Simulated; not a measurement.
Runs of the program on NbRh. The structure is tetragonal, space group P4/mmm (No. 123). Conventional cell: a = 2.842 Å, b = 2.842 Å, c = 3.809 Å, α = 90.00°, β = 90.00°, γ = 90.00°. Around Rh (site symmetry 4/mmm) lie 8 Nb at 2.77 Å and 4 Rh at 2.84 Å. Nb (site symmetry 4/mmm) has 8 Rh at 2.77 Å and 4 Nb at 2.84 Å as nearest neighbours.

```csv
task,level,spin,cell,k mesh,cutoff (eV),points for each segment of the path,gap on the mesh (eV),pressure (GPa),relaxed volume (Å³/atom)
relaxation of cell and atoms,revPBE,off,relaxed,9 × 9 × 7,420,-,none,0.0,16.04
band structure,BLYP,off,as given,9 × 9 × 7,420,14,none,(a),-
relaxation of cell and atoms,BLYP,off,relaxed,9 × 9 × 7,420,-,none,0.0,(b)
band structure,r2SCAN,off,as given,9 × 9 × 7,500,14,none,3.6,-
band structure,r2SCAN,"SOC, no magnetisation",as given,7 × 7 × 5,500,14,none,4.3,-
```

Alike in all rows: potentials or basis built-in PAW; smearing fermi-dirac 0.05 eV.

Question: Estimate the missing entries.

Answer: (a) 17.2; (b) 16.55.

Caveats: the PAW data sets come from PBE, with cores solved anew for the run's functional, which leaves a small shift of forces and pressure; the plane-wave basis is chosen anew once the cell has moved, so the energies of steps on either side of that aren't comparable (some runs); so large a pressure means that the cell lies far from this level's equilibrium, or that cutoff or potentials fall short (some runs).

A k mesh can miss the band edges, and rows without SOC leave out spin-orbit coupling on Nb, Rh.

A gap of «none» marks a metal or a gap under the smearing width.

Runs at the PBE level aren't shown here.

Wall-clock times with 2 atoms in the input: BLYP band structure, 2.1 s; r2SCAN band structure, 5.9 s; revPBE cell relaxation, 6.5 s; BLYP cell relaxation, 7.3 s; r2SCAN band structure with spin-orbit coupling, 32 s. They ran on 2 threads of Arm Neoverse V1. Launch command: `dft run input.yaml --threads 2 --pin off --max-ram 5632MiB --backend cpu --events-out ev --progress --plain --runs-dir out`. Each time covers all that its run computed. The hosts were shared with other jobs. The program was a development build.
